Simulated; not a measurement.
A plane-wave DFT run (scalar-relativistic PAW potentials unless the input names others): input and command.

```yaml
crystal:
  lattice:
    - [3.0910246296, 0.0, 0.0]
    - [0.0, 6.233826131, 0.0]
    - [0.0, 0.0, 3.0907489293]
  atoms:
    - { symbol: In, position: [0.0, 0.0, 0.1245710581] }
    - { symbol: Sb, position: [0.0, 0.5, 0.1254289419] }
basis:
  ecutwfc: 420
kpoints:
  mp_grid: { grid: [12, 6, 12] }
hamiltonian:
  xc: pbe
scf:
  occupations: { method: fixed }
  max_iter: 100
output:
  forces: true
  eigenvalues: true
  stress: true
```

```bash
dft run input.yaml --threads 1 --pin off --max-ram 2560MiB --backend cpu --events-out ev --progress --plain --runs-dir out
```

Abridged log:
```
Pseudopotentials: kind: paw
Pseudopotential: In, paw, valence charge 13, recommended cutoff 420 eV (normal)
Pseudopotential: Sb, paw, valence charge 15, recommended cutoff 420 eV (normal)
Functional definition: PBE
Crystal: 2 atoms, lattice volume = 59.555 Å³
Basis set: ecut = 420 eV, 1181 PW (Γ), exchange–correlation on 48×90×48 points (8 copies of the dense FFT grid, shifted against one another)
Bands: 18, of which v1, the nominal top of the filled ones, is band 14 counted from 1 (13 counted from 0)
Symmetry: 4 space group operations
Space group: Pmm2 (ITA 25), of the structure as read, at distance tolerance 3.9e-5 Å
k-points: 196 of 864 (time reversal used)
Initial density: superposition of atomic densities (neutral atoms: chi_scale 0, normalization atom), corrected by the library's trained network
Initial wavefunctions: pseudopotential atomic-orbital guess
Functional: x = pbe(κ = 0.804, μ = 0.21951497), c = pbe(β = 0.06672455)
SCF iter   1: F=—  HF=-12081.481853 eV  |F-HF|=—  |Δ(HF+E_count)|=         —  Δρ=6.95e-3  dr2=2.00e-1  ethr=1.77e-3  ⟨swp⟩=4.9  Hψ=15046  notcnv=0  defer=369
SCF iter   2: F=—  HF=-12081.484375 eV  |F-HF|=—  |Δ(HF+E_count)|=   2.52e-3  Δρ=7.59e-3  dr2=2.45e-1  ethr=7.13e-4  ⟨swp⟩=2.4  Hψ=5600  notcnv=0  defer=390
SCF iter   3: F=—  HF=-12081.435576 eV  |F-HF|=—  |Δ(HF+E_count)|=   4.88e-2  Δρ=1.53e-3  dr2=1.66e-3  ethr=7.13e-4  ⟨swp⟩=2.1  Hψ=4648  notcnv=0  defer=376
SCF iter   4: F=—  HF=-12081.435536 eV  |F-HF|=—  |Δ(HF+E_count)|=   4.00e-5  Δρ=4.98e-4  dr2=8.86e-4  ethr=5.94e-6  ⟨swp⟩=2.3  Hψ=5586  notcnv=0  defer=390
SCF iter   5: F=—  HF=-12081.435313 eV  |F-HF|=—  |Δ(HF+E_count)|=   2.23e-4  Δρ=1.46e-4  dr2=6.37e-5  ethr=3.17e-6  ⟨swp⟩=2.0  Hψ=4229  notcnv=0  defer=391
SCF iter   6: F=—  HF=-12081.435302 eV  |F-HF|=—  |Δ(HF+E_count)|=   1.07e-5  Δρ=2.82e-5  dr2=1.65e-6  ethr=2.28e-7  ⟨swp⟩=2.0  Hψ=4021  notcnv=0  defer=171
SCF iter   7: F=-12081.435302 eV  HF=-12081.435302 eV  |F-HF|=3.56e-8  |Δ(HF+E_count)|=   2.68e-7  Δρ=5.72e-6  dr2=4.85e-8  ethr=3.57e-10  ⟨swp⟩=6.7  Hψ=19880  notcnv=0
SCF 1 converged in 7 iterations: F = -12081.435302 eV  dr2 = 4.85e-8
SCF converged after 7 iterations
Free energy (F): -12081.435302 eV
Harris-Foulkes:  -12081.435302 eV  (|F-HF|=3.56e-8)
Internal energy: -12081.435302 eV  (E = F + TS)
E sigma→0 (E₀):  -12081.435302 eV
Fermi energy:    13.538028 eV
--- Forces (eV/Å), atoms counted from 1 ---
  atom   1  In     0.00000000     0.00000000    -0.00049800
  atom   2  Sb     0.00000000     0.00000000     0.00049771
--- Stress (GPa, compression-positive) ---
        1.657014       0.000000       0.000000
        0.000000       0.458791       0.000000
        0.000000       0.000000       1.466902
  P = ⅓ Tr σ = 1.1942 GPa (11.942 kbar)
```

Problem. Find the fault.

Solution. The fault is fixed occupations on a metal: they fill the same number of bands at every k-point, while the true filling differs from point to point (scf.occupations: {"method": "gaussian", "width": 0.15} → {"method": "fixed"}, the first being the value of the sound run). Setting it back cures it. The run converged all the same, with an energy at zero smearing 402 meV/atom above the reference's, pressure 1.19 GPa, largest force 0.000 eV/Å, no gap on the mesh, so convergence alone doesn't show that an input is right. A reference run from the same start on usual settings converged with pressure -0.18 GPa, largest force 0.000 eV/Å, no gap on the mesh.

It took 23 s on 1 thread of Intel(R) Xeon(R) Platinum 8488C (Sapphire Rapids) (shared host), peak memory 0.55 GiB.